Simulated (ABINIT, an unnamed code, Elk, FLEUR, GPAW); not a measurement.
# Te2Mo: band gap by level of theory

**What was measured.** The band gap of Te2Mo (P6_3/mmc) is reported as 0.88 eV at 300 K (arxiv:1407.1219). The runs below try to reproduce it.

```yaml
crystal:
  lattice:
    - [3.51820, 0.00000, 0.00000]
    - [-1.75910, 3.04685, 0.00000]
    - [0.00000, 0.00000, 13.97360]
  atoms:
    - { symbol: Te, position: [0.66667, 0.33333, 0.37900] }
    - { symbol: Te, position: [0.33333, 0.66667, 0.87900] }
    - { symbol: Te, position: [0.66667, 0.33333, 0.12100] }
    - { symbol: Te, position: [0.33333, 0.66667, 0.62100] }
    - { symbol: Mo, position: [0.66667, 0.33333, 0.75000] }
    - { symbol: Mo, position: [0.33333, 0.66667, 0.25000] }
```

| rung | level | program and potentials | cutoff (eV) | k mesh | core time | chip | band gap (eV) | miss (eV) | notes |
| --- | --- | --- | --- | --- | --- | --- | --- | --- | --- |
| LDA + U (4 eV) | LDA+U (Mo d U = 4 eV) | GPAW, the program's PAW data sets (release 1.2.1) made for this functional | 600 | 5 × 5 × 2 | - | Intel Xeon Platinum 8488C Sapphire Rapids | 0.66 | -0.22 | coarse mesh |
| GGA | PBEsol | GPAW, PAW data sets generated for this functional | 600 | 6 × 6 × 2 | - | Intel Xeon Platinum 8488C Sapphire Rapids | 0.71 | -0.17 | from the band path |
| GGA + U (1 eV) | PBEsol+U (Mo d U = 1 eV) | GPAW, PAW data sets generated for this functional | 600 | 6 × 6 × 2 | - | Intel Xeon Platinum 8488C Sapphire Rapids | 0.71 | -0.17 | from the band path |
| GGA + U (3 eV) | PBEsol+U (Mo d U = 3 eV) | GPAW, PAW data sets generated for this functional | 600 | 6 × 6 × 2 | - | Intel Xeon Platinum 8488C Sapphire Rapids | 0.70 | -0.18 | from the band path |
| GGA | PBE | unnamed code, all-electron LAPW, scalar-relativistic | - | 9 × 9 × 2 | 3.3 min | AMD EPYC 7R43 Zen 3 | 0.71 | -0.17 | from the band path |
| GGA + U (8 eV) | PBEsol+U (Mo d U = 8 eV) | GPAW, PAW data sets generated for this functional | 600 | 6 × 6 × 2 | - | Intel Xeon Platinum 8488C Sapphire Rapids | 0.72 | -0.16 | from the band path |
| LDA | LDA | Elk, all-electron APW+lo | - | 9 × 9 × 2 | - | Arm Neoverse V1 | 0.69 | -0.19 | from the band path |
| GGA | PBEsol | FLEUR, all-electron, FLAPW | - | 9 × 9 × 2 | - | Intel Xeon 6975P-C Granite Rapids | 0.71 | -0.17 | from the band path |
| GGA | PBEsol | Elk, all-electron APW+lo | - | 9 × 9 × 2 | - | Arm Neoverse V1 | 0.69 | -0.19 | from the band path |
| LDA | LDA | ABINIT, JTH PAW LDA v2.0 | 408 | 9 × 9 × 2 | - | Arm Neoverse V1 | 0.63 | -0.25 | from the band path |
| GGA | PBEsol | ABINIT, JTH PAW PBE v2.0 | 408 | 9 × 9 × 2 | - | Arm Neoverse V1 | 0.64 | -0.24 | potentials made for PBE; from the band path |
| meta-GGA | r2SCAN | GPAW, GPAW PAW data sets (gpaw-data 1.2.1) | 600 | 6 × 6 × 2 | - | Arm Neoverse V1 | 0.82 | -0.06 | potentials made for PBE; from the band path |
| model potential | TB-mBJ | Elk, all-electron APW+lo | - | 9 × 9 × 2 | - | Arm Neoverse V1 | 0.82 | -0.06 | from the band path |

Times are single runs on shared hosts, so they are rough; meshes, cutoffs and the tasks' sizes weigh on the time. Task: band structure. All rows: no spin polarisation. Gaps are the least found on the k mesh or the band path, and a mesh can miss the band edges. The cell comes from a database and isn't always the measured one. Meshes differ between rows, which moves values too. All levels ran on this one cell, unrelaxed unless noted. Meshes are those of the run's cell of 6 atoms unless a note names another. Misses use the values as printed. Runs on faulty files, with rough fits or with known faults for this quantity aren't shown. No row holds spin-orbit coupling.

By rung: LDA 0.63 to 0.69; GGA 0.64 to 0.71; GGA + U (1 eV) 0.71; GGA + U (3 eV) 0.70; GGA + U (8 eV) 0.72; meta-GGA 0.82; model potential 0.82; LDA + U (4 eV) on coarse meshes 0.66 (eV). Measured: 0.88 eV at 300 K (arxiv:1407.1219). Closest, coarse meshes and atomic bases left aside, is TB-mBJ (-0.06 eV), and PBE misses by -0.17 eV on plain settings. The runs are for a static lattice, while measurements hold temperature and zero-point motion; rows without SOC leave out spin-orbit coupling, which moves the band edges where heavy atoms are present.
